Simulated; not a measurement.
Ti: pressure against volume per atom

Periodic Kohn-Sham DFT of a crystal at fixed atoms; pressure and stress are positive in compression; the energy is the free energy less that of spherical unpolarised free atoms; site moments are those in the method's own spheres, positive along +z. The results are calculated, by an electronic-structure code.

Cell of the first row (space group Fm-3m, No. 225):
```
cell vectors (Å)
   0.0000     1.9886     1.9886
   1.9886     0.0000     1.9886
   1.9886     1.9886     0.0000
atoms (fractions of the cell vectors)
Ti  0.00000  0.00000  0.00000
```

Settings of every row: method frozen-core PAW; functional PBE; relativity scalar; k mesh 15x15x15; filling fermi-dirac; smearing width 0.05 eV; wave cutoff 420 eV; paw set soft_2.

Atom start moment: 0 on all atoms.

```csv
row,volume per atom (Å³),pressure (GPa)
1,15.727,12.871
2,16.062,9.835
3,16.396,7.042
4,16.564,5.732
5,16.731,4.475
6,16.898,3.271
7,17.065,2.116
8,17.233,?
9,17.4,-0.051
10,17.735,-2.04
```

Question: what pressure should row 8 give?

Worked fit of pressure. Take u = (V_r/V)^(2/3) − 1 with V_r = 16.731 Å³ an atom, which is twice the finite (Eulerian) strain; such expansions in the strain, on which the Birch-Murnaghan equation of state is built, carry the rest volume and the bulk modulus. The shown rows have u = 0.04212, 0.02758, 0.01358, 0.00671, 0, -0.0066, -0.01309, -0.0258, -0.03811. Least squares give pressure = 4.474 + 184.485 × u + 354.35 × u² GPa; a straight line predicts inner rows, each left out in turn, worse (root mean square 0.17 against 0.0035 GPa). The rows lie off it by -0.002, 0.003, -0.003, 0.004, 0.001, -0.001, -0.004, -0.001, 0.002. The pressure vanishes at u = -0.0255, or V = 17.39 Å³ an atom, and there the bulk modulus at fixed shape and fractions is B = −V dP/dV = (2/3)(1 + u) dP/du = 108 GPa. The withheld row has u = -0.01952, so the fit gives 4.474 + 184.485 × (-0.01952) + 354.35 × (-0.01952)² = 1.008 GPa.

The calculation gave 1.01 GPa. The fit lies 0.002 GPa (0.013 % of the column's range) below it; its largest miss of a shown row is 0.004 GPa.

Cost: 10 timed runs behind this took 1.3 to 4.3 s of wall time each (median 1.6 s), on one thread of Intel Xeon 6975P-C (Granite Rapids). Launch command: `dft run input.yaml --threads 1 --pin off --max-ram 3072MiB --backend cpu --events-out ev --progress --plain --runs-dir out`. The hosts were shared, so the times are rough. The program was a development build.
